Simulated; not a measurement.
# Mg3ZnO4: the band gap up the ladder of functionals

One table from this session's results is given with a row withheld; the runs are named, their logs left out.

Program: an electronic-structure code. PAW datasets, plane waves. Spin-unpolarised throughout; all numbers are computed.

### The cell

The cell was relaxed beforehand with r2SCAN.

Space group Pm-3m (No. 221), cubic; a = 4.223 Å in the conventional setting, 9.41 Å³ an atom. Near Mg stand 6 O at 2.11 Å; near Zn stand 6 O at 2.11 Å; near O stand 4 Mg at 2.11 Å and 2 Zn at 2.11 Å; near O stand 6 Mg at 2.11 Å.

As a file:

```cif
data_structure
_symmetry_space_group_name_H-M 'P 1'
_symmetry_Int_Tables_number 1
_cell_length_a 4.2226
_cell_length_b 4.2226
_cell_length_c 4.2226
_cell_angle_alpha 90.000
_cell_angle_beta 90.000
_cell_angle_gamma 90.000
_cell_volume 75.29
loop_
_atom_site_label
_atom_site_type_symbol
_atom_site_fract_x
_atom_site_fract_y
_atom_site_fract_z
_atom_site_occupancy
Mg1 Mg 0.00000 0.50000 0.50000 1
Mg2 Mg 0.50000 0.00000 0.50000 1
Mg3 Mg 0.50000 0.50000 0.00000 1
Zn1 Zn 0.00000 0.00000 0.00000 1
O1 O 0.50000 0.00000 0.00000 1
O2 O 0.50000 0.50000 0.50000 1
O3 O 0.00000 0.00000 0.50000 1
O4 O 0.00000 0.50000 0.00000 1
```

Set-up of the first run:

File input.yaml:

```yaml
crystal:
  lattice:
    - [4.2226153014, 0.0, 0.0]
    - [0.0, 4.2226153014, 0.0]
    - [0.0, 0.0, 4.2226153014]
  atoms:
    - { symbol: Mg, position: [0.0, 0.5, 0.5] }
    - { symbol: Mg, position: [0.5, 0.0, 0.5] }
    - { symbol: Mg, position: [0.5, 0.5, 0.0] }
    - { symbol: Zn, position: [0.0, 0.0, 0.0] }
    - { symbol: O, position: [0.5, 0.0, 0.0] }
    - { symbol: O, position: [0.5, 0.5, 0.5] }
    - { symbol: O, position: [0.0, 0.0, 0.5] }
    - { symbol: O, position: [0.0, 0.5, 0.0] }
kpoints:
  mp_grid: { grid: [6, 6, 6] }
  band_path:
    path:
      - [[0.0, 0.0, 0.0], [-2.902694479188e-51, 0.5, -4.676525423572e-69], [0.5, 0.5, 6.841482612976e-35], [0.0, 0.0, 0.0], [0.5, 0.5, 0.5], [-2.902694479188e-51, 0.5, -4.676525423572e-69]]
      - [[0.5, 0.5, 0.5], [0.5, 0.5, 6.841482612976e-35]]
    npoints: 10
hamiltonian:
  xc: pbe
scf:
  occupations: { method: fermi_dirac, width: 0.02 }
  n_extra_bands: 6
output:
  forces: true
  stress: true
  eigenvalues: true
```

The run is started by

```
> dft run input.yaml --threads 4 --pin off --max-ram 5529MiB --backend cpu --events-out ev --progress --plain --runs-dir out
```

Steps of the session up to this table: PBE bands along the symmetry lines; Single point with r2SCAN; Single point with HSE06; Single point with PBE0.

One table of the session follows, with a row left open; its other results are not shown here.

```
 level  gap (eV)
   PBE      2.34
r2SCAN         ?
 HSE06      4.21
  PBE0      4.93
```

Estimate the missing values for r2SCAN.

As computed: gap (eV): 3.05. In the column «gap (eV)» it lies between PBE (2.34) and HSE06 (4.21).

Meshes: PBE 6×6×6, r2SCAN 6×6×6, HSE06 4×4×4, PBE0 4×4×4

What this shows: PBE gives the least gap, 2.34 eV, and PBE0 the largest, 4.93 eV. PBE reaches 56 % of the HSE06 value, and r2SCAN 73 %. PBE0 lies 0.72 eV above HSE06, which differs from it by screening the long-range exchange.

Caveats from the session: Warnings in the runs' records: stress scf threshold loose, stress exchange threshold loose.

Wall time of the runs with 8 atoms in the input: PBE band structure, 2.2 s; r2SCAN single point, 3 s; HSE06 single point, 34 s; PBE0 single point, 35 s. They ran on 4 threads of Arm Neoverse V1. Each time covers all that its run computed. The hosts were shared with other jobs. The program was a development build.
